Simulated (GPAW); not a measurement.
Runs of GPAW 26.7.0 on ScF3. The structure is cubic, space group Pm-3m (No. 221). The conventional cell has a = 4.012 Å, b = 4.012 Å, c = 4.012 Å, α = 90.00°, β = 90.00°, γ = 90.00°. Around Sc (site symmetry m-3m) lie 6 F at 2.01 Å. F (site symmetry 4/mmm) is surrounded by 2 Sc at 2.01 Å. 

| task | level | potentials or basis | U | cell | k mesh | cutoff (eV) | smearing | maxiter | valence bands | conduction bands | scissors | integrate gamma | other keys | gap on the mesh (eV) | pressure (GPa) |
| --- | --- | --- | --- | --- | --- | --- | --- | --- | --- | --- | --- | --- | --- | --- | --- |
| electron localisation function | r2SCAN | GPAW PAW data sets (gpaw-data 1.2.1), pw | - | as given | 7 × 7 × 7 | 800 | fermi-dirac 0.05 eV | 150 | - | - | - | - | - | 7.09 | -0.2 |
| dielectric tensor | LDA+U | the program's PAW data sets (release 1.2.1) made for this functional, pw | Sc d U = 3.5 eV | as given | 6 × 6 × 6 | 650 | fermi-dirac 0.001 eV | 150 | - | - | - | - | - | 7.30 | - |
| optical spectrum | LDA+U | the program's PAW data sets (release 1.2.1) made for this functional, pw | Sc d U = 3.5 eV | as given | 6 × 6 × 6 | 650 | fermi-dirac 0.001 eV | 150 | - | - | 1 eV | - | - | 7.30 | - |
| Wannier functions | r2SCAN | GPAW PAW data sets (gpaw-data 1.2.1), pw | - | as given | 7 × 7 × 7 | 800 | fermi-dirac 0.05 eV | 150 | - | - | - | - | - | 7.09 | -0.2 |
| single point | LDA+U | the program's PAW data sets (release 1.2.1) made for this functional, pw | Sc d U = 3.5 eV | as given | 6 × 6 × 6 | 650 | fermi-dirac 0.01 eV | 150 | - | - | - | - | - | 7.30 | -0.1 |
| gruneisen | LDA | the program's PAW data sets (release 1.2.1) made for this functional, newer versions, pw | - | relaxed | 7 × 7 × 7 | 680 | fermi-dirac 0.05 eV | 150 | - | - | - | - | - | (a) | 0.0 |

Alike in all rows: no spin polarisation.

Task: Estimate the missing entries.

Result: (a) 6.42.

Caveats: an odd mesh through Γ misses points on the zone boundary, where band edges often lie (some runs); the PAW data sets were made with another functional, which shifts forces and pressure a little (some runs); the long-wavelength limit can be off by several per cent where d states take part (some runs); response on these states lacks terms of the Hamiltonian (some runs); the cutoff is short for stress and forces, so pressures can be off by a GPa or more (some runs); independent-particle spectra lack excitons (some runs); the density grid can change from cell to cell, which puts small steps into energies and stress (some runs).

Runs at the PBE level aren't shown here.

Run times: 6 timed runs behind this (inputs of 4 atoms) needed 26 s to 16 min of wall time each (median 7.2 min), on one thread of various AMD EPYC, Arm Neoverse and Intel Xeon processors. Among them: LDA+U single point, 26 s. The hosts were shared with other jobs.
